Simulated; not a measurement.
MgAl2C2 (P-3m1) from a database structure was relaxed with 4 functionals in a PAW code, cell and atoms free, the symmetry of the start kept (meshes: PBE 12×12×4, r2SCAN 12×12×4, PBEsol 12×12×4, LDA 12×12×4). Calculated for a static, non-magnetic cell.

The PBE result:
```yaml
crystal:
  lattice:
    - [3.39093, 0.00000, 0.00000]
    - [-1.69546, 2.93663, 0.00000]
    - [0.00000, 0.00000, 5.82475]
  atoms:
    - { symbol: Mg, position: [0.00000, 0.00000, 0.00000] }
    - { symbol: Al, position: [0.66667, 0.33333, 0.35004] }
    - { symbol: Al, position: [0.33333, 0.66667, 0.64996] }
    - { symbol: C, position: [0.33333, 0.66667, 0.27011] }
    - { symbol: C, position: [0.66667, 0.33333, 0.72989] }
```

Space group P-3m1 (No. 164), trigonal; conventional cell a = 3.391 Å, c = 5.825 Å, 11.60 Å³ an atom. Mg has 6 C at 2.51 Å; Al has 4 C at 2.01–2.21 Å; C has 4 Al at 2.01–2.21 Å and 3 Mg at 2.51 Å.

**Question.** How does the cell change with PBEsol?

**Answer.** a = 3.376 Å, c = 5.774 Å; the volume differs by -1.8 % from PBE's. Mg has 6 C at 2.49 Å; Al has 4 C at 2.00–2.20 Å; C has 4 Al at 2.00–2.20 Å and 3 Mg at 2.49 Å.

**Question.** How does the cell change with r2SCAN?

**Answer.** a = 3.373 Å, c = 5.784 Å; the volume differs by -1.8 % from PBE's. Around Mg lie 6 C at 2.50 Å; around Al lie 4 C at 2.00–2.19 Å; around C lie 4 Al at 2.00–2.19 Å and 3 Mg at 2.50 Å.

**Question.** Held at the r2SCAN cell, what mean stress does LDA find, and does its sign point to its own minimum?

**Answer.** Yes. LDA -4.01 GPa, and its relaxed volume is -2.9 % from r2SCAN's. Compression counts positive, so a positive stress asks for a larger cell.

Wall-clock times with 5 atoms in the input: LDA single point, 0.87 s; PBE band structure, 1 s; PBE relaxation, 1.8 s; PBEsol relaxation, 3.8 s; LDA relaxation, 5.5 s; r2SCAN relaxation, 8.4 s. They ran on 4 threads of Intel Xeon Platinum 8488C (Sapphire Rapids). Launch command: `dft run input.yaml --threads 4 --pin off --max-ram 5529MiB --backend cpu --events-out ev --progress --plain --runs-dir out`. Each time covers all that its run computed. The hosts were shared, and the program was a development build.
